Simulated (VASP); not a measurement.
Write the native input for VASP 6.6.1 that does the following.

```yaml
Task: relaxation of cell and atoms
Functional: BLYP
Dispersion: D3(BJ)
Potentials_or_basis: VASP PAW PBE potentials, release 64 (Ba_sv, O)
Cutoff: 600 eV
k_mesh: 10 × 10 × 10
Occupations: fermi-dirac, width 0.05 eV
Spin: no spin polarisation
Further_INCAR_settings: ALGO = Fast; EDIFF = 1e-06; IBRION = 2; EDIFFG = -0.005; NSW = 40; ISIF = 3
```

The structure of BaO2 lies in POSCAR:

```
BaO2
1.0
   -1.9008000000      1.9008000000      3.3893000000
    1.9008000000     -1.9008000000      3.3893000000
    1.9008000000      1.9008000000     -3.3893000000
Ba O
1 2
Direct
    0.0000000000      0.0000000000      0.0000000000
    0.6093000000      0.6093000000      0.0000000000
    0.3907000000      0.3907000000      0.0000000000
```

These files were run (other wordings do the same):

INCAR

```
SYSTEM = BaO2
PREC = Accurate
ENCUT = 600
EDIFF = 1E-6
ISMEAR = -1
SIGMA = 0.05
LREAL = .FALSE.
LASPH = .TRUE.
NELM = 80
ALGO = Fast
ISIF = 3
LWAVE = .FALSE.
LCHARG = .FALSE.
GGA = B5
ALDAX = 1.0
AGGAX = 1.0
AGGAC = 1.0
ALDAC = 0.0
IVDW = 12
VDW_S6 = 1.0
VDW_S8 = 2.6996
VDW_A1 = 0.4298
VDW_A2 = 4.2359
IBRION = 2
NSW = 40
EDIFFG = -0.005
```

KPOINTS

```
regular mesh
0
G
  10 10 10
  0 0 0
```

Potentials or basis: VASP PAW PBE potentials, release 64 (Ba_sv, O).

The run is started by

```console
$ cat potpaw_PBE.64/Ba_sv/POTCAR potpaw_PBE.64/O/POTCAR > POTCAR
$ mpirun -np 1 vasp_std > vasp.out
```

It gave:

- Relaxed volume: 17.22 Å³/atom
- Relaxed cell: a = 4.413 Å, b = 4.413 Å, c = 4.413 Å, α = 128.14°, β = 128.14°, γ = 76.40°
- Space group after relaxing (to 0.05 Å): I4/mmm (No. 139)
- Energy gained by relaxing: 15.6 meV/atom
- Ionic steps: 16
- Pressure after relaxing: 0.0 GPa
- Largest force after relaxing: 0.004 eV/Å
- Band gap on the k mesh: 2.50 eV, direct
- Dispersion energy per atom: -0.415 eV

Caveat: the PAW data sets were made with another functional, which shifts forces and pressure a little; spin-orbit coupling is left out, which moves the levels of the heavy elements.

Wall time 10 min on 1 thread of Intel(R) Xeon(R) Platinum 8488C (Sapphire Rapids) (shared host), peak memory 0.3 GiB.
